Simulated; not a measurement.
The system is IrPt.

```
Pt Ir
1.0
     1.39242    0.80392    4.49970
    -1.39242    0.80392    4.49970
     0.00000   -1.60783    4.49970
Pt Ir
1 1
Direct
  0.50000 0.50000 0.50000
  0.00000 0.00000 0.00000
```

The cell comes from a database or a generator and needn't be the stable form of this composition.

Base run:

- Program: an electronic-structure code
- Functional: PBEsol
- Potentials or basis: all-electron LAPW, non-relativistic
- Cutoff: 271 eV (chosen from the basis error)
- Basis error allowed: 0.001 eV/atom
- k mesh: 11 × 11 × 11
- Occupations: fermi-dirac, width 0.05 eV
- Spin: no spin polarisation

Its results: pressure 22.3 GPa.

Q: The run is repeated on the same cell with these changes: potentials or basis from all-electron LAPW, non-relativistic to all-electron LAPW, inner shells corrected to Dirac's equation. What comes out?

A: Pressure -11.6 GPa.

Caveats: relativity is left out, which matters for the heavier elements (some runs).

Time and hardware: of two timed runs behind this (PBEsol band structure; inputs of 2 atoms), the shorter needed 3.5 min of wall time and the longer 3.9 min, on one thread of Intel Xeon at 2.5 GHz (Skylake/Cascade Lake). The hosts were shared with other jobs. The program was a development build.
